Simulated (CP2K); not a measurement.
GaAs in CP2K: the effect of functional

Crystal: GaAs.

```
As Ga
1.0
     3.99359    0.00000    0.00000
    -1.99680    3.45855    0.00000
     0.00000    0.00000    6.58611
As Ga
2 2
Direct
  0.66667 0.33333 0.87402
  0.33333 0.66667 0.37402
  0.66667 0.33333 0.49998
  0.33333 0.66667 0.99998
```

Measurements of this composition are mostly on another form, of space group No. 216.

Alike in all runs:

| Quantity | Value |
| --- | --- |
| Program | CP2K 2026.2 |
| Task | single point |
| Potentials or basis | POTENTIAL_UZH As GTH-PBE-q5, Ga GTH-PBE-q13; TZVP-MOLOPT-PBE-GTH basis |
| Density cutoff | 9184 eV |
| k mesh | 8 × 8 × 4 |
| Occupations | fermi-dirac, width 0.05 eV |
| Spin | no spin polarisation |

```csv
functional,gap on the mesh (eV),pressure (GPa)
PBE,0.42,3.4
LDA,0.20,0.2
PBEsol,0.32,1.2
optB88-vdW,0.31,3.7
vdW-DF2,?,?
AM05,0.35,1.3
r2SCAN,0.58,0.2
```

Question: What does the run with functional vdW-DF2 give?

Answer: gap on the mesh 0.35 eV; pressure 8.2 GPa.

Caveats: the basis of atomic orbitals isn't converged, which shifts pressures, moduli and gaps; the potentials were made for another functional, which shifts forces and pressure (some runs).

A k mesh can miss the band edges.

Wall times with 4 atoms in the input: LDA single point, 46 s; PBEsol single point, 47 s; AM05 single point, 52 s; PBE single point, 56 s; optB88-vdW single point, 59 s; vdW-DF2 single point, 60 s; r2SCAN single point, 2.2 min. They ran on one thread of Arm Neoverse V2. Each time covers all that its run computed. The hosts were shared with other jobs.
